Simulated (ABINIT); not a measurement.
TiRh:

```xyz
2
Lattice="2.9880 0.0000 0.0000 0.0000 2.9880 0.0000 0.0000 0.0000 3.3500" Properties=species:S:1:pos:R:3 pbc="T T T"
Rh    0.0000    0.0000    0.0000
Ti    1.4940    1.4940    1.6750
```

| Item | Value |
| --- | --- |
| Program | ABINIT 10.8.3 (patched build) |
| Task | relaxation of cell and atoms |
| Functional | PBE |
| Dispersion | D4 |
| Potentials or basis | JTH PAW PBE v2.0 |
| Cutoff | 435 eV |
| k mesh | 9 × 9 × 8 |
| Occupations | fermi-dirac, width 0.05 eV |
| Spin | no spin polarisation |

At the start: pressure -4.2 GPa; volume 14.95 Å³/atom.

Problem. Where does the relaxation end?

Solution. Over 5 steps the energy falls by 6.9 meV/atom and the volume is 14.63 Å³/atom (-2.2 %); space group P4/mmm (No. 123, to 0.05 Å).

The path:
```
step  energy change (eV)  largest force (eV/Å)  pressure (GPa)  volume (Å³)
   1              0.0000                0.0000           -4.20        29.91
   2             -0.0060                0.0000           -2.63        29.66
   3             -0.0105                0.0000            0.45        29.20
   4             -0.0110                0.0000            0.47        29.20
   5             -0.0138                0.0000            0.03        29.25
```

Final structure:
```
CELL_PARAMETERS angstrom
2.93704 0.00000 0.00000
0.00000 2.93704 0.00000
0.00000 0.00000 3.39135
ATOMIC_POSITIONS crystal
Rh 0.00000 0.00000 0.00000
Ti 0.50000 0.50000 0.50000
```

Caveat: the log and the count of SCF iterations are those of the last ABINIT call alone; pairwise dispersion overbinds metals, which lowers pressure and volume.

Time and hardware: the PBE+D4 cell relaxation behind this (2 atoms in its input) took 4.6 min of wall time on one thread of Arm Neoverse V1. The host was shared with other jobs, which can slow a run.
